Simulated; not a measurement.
The system is LuSi2Rh2.

```
CELL_PARAMETERS angstrom
-2.00250 2.00250 4.91500
2.00250 -2.00250 4.91500
2.00250 2.00250 -4.91500
ATOMIC_POSITIONS crystal
Lu 0.00000 0.00000 0.00000
Rh 0.25000 0.75000 0.50000
Rh 0.75000 0.25000 0.50000
Si 0.63800 0.63800 0.00000
Si 0.36200 0.36200 0.00000
```

- Program: an electronic-structure code
- Task: relaxation of cell and atoms
- Functional: revPBE
- Potentials or basis: built-in PAW
- Cutoff: 420 eV (not typed: the program's choice for these potentials)
- k mesh: 9 × 9 × 9
- Occupations: fermi-dirac, width 0.05 eV
- Spin: no spin polarisation

At the start: volume 15.77 Å³/atom.

Question: How do energy, volume and symmetry change on relaxing?

Answer: It ends after 6 steps and the volume is 16.33 Å³/atom (+3.6 %); space group I4/mmm (No. 139, to 0.05 Å).

Step by step:
```csv
step,energy change (eV),largest force (eV/Å),volume (Å³)
1,0.0000,3.5243,78.84
2,-0.7124,0.6719,80.69
3,-0.7391,0.0862,81.26
4,-0.7399,0.0394,81.40
5,-0.7403,0.0039,81.67
6,-0.7418,0.0044,81.67
```

Final structure:
```
CELL_PARAMETERS angstrom
-2.02535 2.02535 4.97762
2.02535 -2.02535 4.97762
2.02535 2.02535 -4.97762
ATOMIC_POSITIONS crystal
Lu 0.00000 0.00000 0.00000
Rh 0.25000 0.75000 0.50000
Rh 0.75000 0.25000 0.50000
Si 0.62052 0.62052 0.00000
Si 0.37948 0.37948 0.00000
```

Caveat: the plane-wave basis is chosen anew once the cell has moved, so the energies of steps on either side of that aren't comparable; the PAW data sets come from PBE, with cores solved anew for the run's functional, which leaves a small shift of forces and pressure.

Time and hardware: the revPBE cell relaxation behind this (5 atoms in its input) took 19 s of wall time on 2 threads of Intel Xeon 6975P-C (Granite Rapids), with a peak memory of 0.54 GiB. Command: `dft run input.yaml --threads 2 --pin off --max-ram 5632MiB --backend cpu --events-out ev --progress --plain --runs-dir out`. The host was shared with other jobs. The program was a development build.
